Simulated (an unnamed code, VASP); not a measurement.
## One calculation of CuO, two programs

File INCAR:

```
ALGO = Normal
EDIFF = 1E-6
ENCUT = 520
ISIF = 2
ISMEAR = 0
LASPH = True
LCHARG = False
LREAL = False
LWAVE = False
NBANDS = 25
NELM = 100
PREC = Accurate
SIGMA = 0.02
```

Contents of KPOINTS:

```
k-points
0
Gamma
  8 8 5
```

Contents of POSCAR:

```
CuO
1.0
    2.3420000000     -1.7115000000      0.0000000000
    2.3420000000      1.7115000000      0.0000000000
   -0.8500605740      0.0000000000      5.0580666287
Cu O
2 2
Direct
    0.0000000000      0.5000000000      0.0000000000
    0.5000000000      0.0000000000      0.5000000000
    0.5816000000      0.4184000000      0.2500000000
    0.4184000000      0.5816000000      0.7500000000
```

Input for the unnamed code:

```yaml
crystal:
  lattice:
    - [2.342, -1.7115, 0.0]
    - [2.342, 1.7115, 0.0]
    - [-0.850060574, 0.0, 5.0580666287]
  atoms:
    - { symbol: Cu, position: [0.0, 0.5, 0.0] }
    - { symbol: Cu, position: [0.5, 0.0, 0.5] }
    - { symbol: O, position: [0.5816, 0.4184, 0.25] }
    - { symbol: O, position: [0.4184, 0.5816, 0.75] }
scf:
  occupations: { method: gaussian, width: 0.02 }
output:
  forces: true
  stress: true
hamiltonian:
  xc: lda
kpoints:
  mp_grid: { grid: [8, 8, 5] }
```

Alike in both runs: task single point; functional LDA; k mesh 8 × 8 × 5; occupations gaussian, width 0.02 eV; no spin polarisation.

|  | VASP | unnamed code |
| --- | --- | --- |
| version | VASP 6.6.1 | unnamed code |
| potentials or method | VASP PAW LDA potentials, release 64 (Cu, O) | scalar-relativistic, plane waves, PAW |
| plane-wave cutoff (eV) | 520 | 420 |
| valence electrons in the cell | 34 | 50 |

VASP gave:

| Quantity | Value |
| --- | --- |
| pressure (GPa) | -8.8 |
| largest component of the traceless stress (GPa) | 3.67 |
| rms of the force components (eV/Å) | 0.174 |

What did the unnamed code give for the same quantities?

Pressure (GPa): -9.6; largest component of the traceless stress (GPa): 4.07; rms of the force components (eV/Å): 0.194.

Atom by atom the forces differ by 0.019 eV/Å (rms over components). The two sets of potentials don't hold the same shells in valence.

Caveats: the run has no spin polarisation; semilocal functionals often make such compounds metallic where correlation or magnetic order opens a gap, which also shifts bond lengths. With open d or f shells a metallic result of LDA can be an artefact of self-interaction; +U or a hybrid may open a gap.

How long it took:

|  | unnamed code | VASP |
| --- | --- | --- |
| wall time | 4.9 s | not given |
| run on | 2 threads | 1 core |
| processor | Arm Neoverse N1 | AMD EPYC 9R45 (Zen 5) |
| launch command | `dft run input.yaml --threads 2 --pin off --max-ram 6144MiB --backend cpu --events-out ev --progress --plain --runs-dir out` | `mpirun -np 1 vasp_std > vasp.out` |

Each run was timed once on a shared host, so it is rough. A time includes anything else that the run computed. The unnamed code was a development build. These times show the scale of the cost.
